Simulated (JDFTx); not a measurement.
HfS2:

```
Hf S
1.0
     3.63966    0.00000    0.00000
    -1.81983    3.15204    0.00000
     0.00000    0.00000    6.05556
Hf S
1 2
Cartesian
  0.0000 0.0000 0.0000
  0.0000 2.1014 1.4294
  1.8198 1.0507 4.6262
```

The cell is a database's computed one.

* Program: JDFTx 1.7.0 (patched build)
* Task: relaxation of cell and atoms
* Functional: LDA
* Potentials or basis: PseudoDojo-SR-LDA-0.4.1-standard
* Cutoff: 789 eV
* Density cutoff: 6313 eV
* k mesh: 8 × 8 × 5
* Occupations: fermi-dirac, width 0.05 eV
* Spin: no spin polarisation

At the start: pressure -4.6 GPa; volume 23.16 Å³/atom.

Problem. How do energy, volume and symmetry change on relaxing?

Solution. Over 28 steps the energy falls by 26.2 meV/atom and the volume is 20.59 Å³/atom (-11.1 %); space group P-3m1 (No. 164, to 0.05 Å).

The path:
```
step  energy change (eV)  largest force (eV/Å)  pressure (GPa)  volume (Å³)
   1              0.0000                0.3020           -4.60        69.47
   2             -0.0088                0.2262           -4.11        69.22
   3             -0.0345                0.0812           -1.95        68.02
   4             -0.0432                0.1796           -1.00        67.27
   5             -0.0506                0.2823            0.29        66.11
   6             -0.0527                0.3259            1.15        65.20
   7             -0.0518                0.3461            1.30        65.14
   8             -0.0545                0.2868            0.96        65.20
   9             -0.0603                0.0885           -0.16        65.31
  10             -0.0618                0.0504           -0.35        65.19
  11             -0.0662                0.0003           -0.52        64.64
  12             -0.0681                0.0820           -0.02        64.25
  13             -0.0705                0.2710            1.35        62.76
  14             -0.0705                0.2709            1.35        62.76
  15             -0.0723                0.2213            1.05        62.82
  16             -0.0757                0.0605            0.09        62.98
  17             -0.0761                0.0270           -0.10        62.97
  18             -0.0766                0.0148           -0.16        62.90
  19             -0.0774                0.0308           -0.02        62.62
  20             -0.0779                0.0280            0.32        61.43
  21             -0.0780                0.0011            0.16        61.44
  22             -0.0781                0.0210            0.02        61.53
  23             -0.0782                0.0584           -0.26        61.77
  24             -0.0782                0.0580           -0.26        61.77
  25             -0.0783                0.0482           -0.20        61.76
  26             -0.0785                0.0120            0.01        61.73
  27             -0.0785                0.0058            0.04        61.74
  28             -0.0785                0.0023            0.04        61.77
```

Final structure:
```xyz
3
Lattice="3.5502 0.0000 0.0000 -1.7751 3.0746 0.0000 0.0000 0.0000 5.6587" Properties=species:S:1:pos:R:3 pbc="T T T"
Hf    0.0000    0.0000    0.0000
S     0.0000    2.0497    1.4408
S     1.7751    1.0249    4.2178
```

Caveat: the plane waves are those of the starting cell, so after so large a change of volume the result is rough.

Time and hardware: the LDA cell relaxation behind this (3 atoms in its input) took 43 min of wall time on one thread of Arm Neoverse V1. Command: `jdftx -c 1 -i HfS2.in -o HfS2.out`. The host was shared with other jobs.
